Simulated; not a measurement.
How far is PAW off for Sn$_{2}$Ir?

```
Sn Ir
1.0
     0.00000    3.16900    3.16900
     3.16900    0.00000    3.16900
     3.16900    3.16900    0.00000
Sn Ir
2 1
Direct
  0.25000 0.25000 0.25000
  0.75000 0.75000 0.75000
  0.00000 0.00000 0.00000
```

Atoms are numbered in the order listed.

The geometry is COD entry 9009019, unchecked; take it as a test cell.

Spin polarisation is left out, and whether a magnetic state lies lower isn't shown here.

Spin–orbit coupling is left out, though it moves levels of the heavy atoms by tenths of an eV or more.

All numbers are computed: DFT, PBE, PAW with the program's default frozen-core files, scalar-relativistic; DFT, PBE, all-electron PAW with datasets made for the crystal, scalar-relativistic; DFT, PBE, all-electron LAPW, scalar-relativistic.

For PAW: a Γ-centred 10×10×10 k mesh, Fermi–Dirac smearing of 0.03 eV, cutoff 420 eV, no spin polarisation. The crystal-made all-electron datasets (AE datasets) take a cutoff of 260 eV at this cell. LAPW targets a basis error of 1 meV/atom. The runs share mesh, smearing and spin set-up. Plane-wave (PAW) pressures include the program's estimate of the Pulay term.

Stress and pressure are positive in compression.

Levels count from the Fermi level.

| quantity | PAW | AE datasets | LAPW |
| --- | --- | --- | --- |
| pressure (GPa) | 5.70 | 5.67 | 5.67 |
| highest filled level at W (eV) | -0.817 | -0.818 | -0.818 |
| lowest empty level at W (eV) | 3.411 | 3.410 | 3.410 |
| highest filled level at U (eV) | -1.188 | -1.189 | -1.189 |
| lowest empty level at U (eV) | 1.912 | 1.911 | 1.911 |
| highest filled level at K (eV) | -1.188 | -1.189 | -1.189 |
| lowest empty level at K (eV) | 1.912 | 1.911 | 1.911 |

Cost: 3 timed runs behind this (inputs of 3 atoms) needed 29 to 34 s of wall time each, on one thread (processor not recorded). Launch command: `dft run input.yaml --threads 1 --pin off --max-ram 3072MiB --backend cpu --events-out ev --progress --plain --runs-dir out`. The program was a development build.
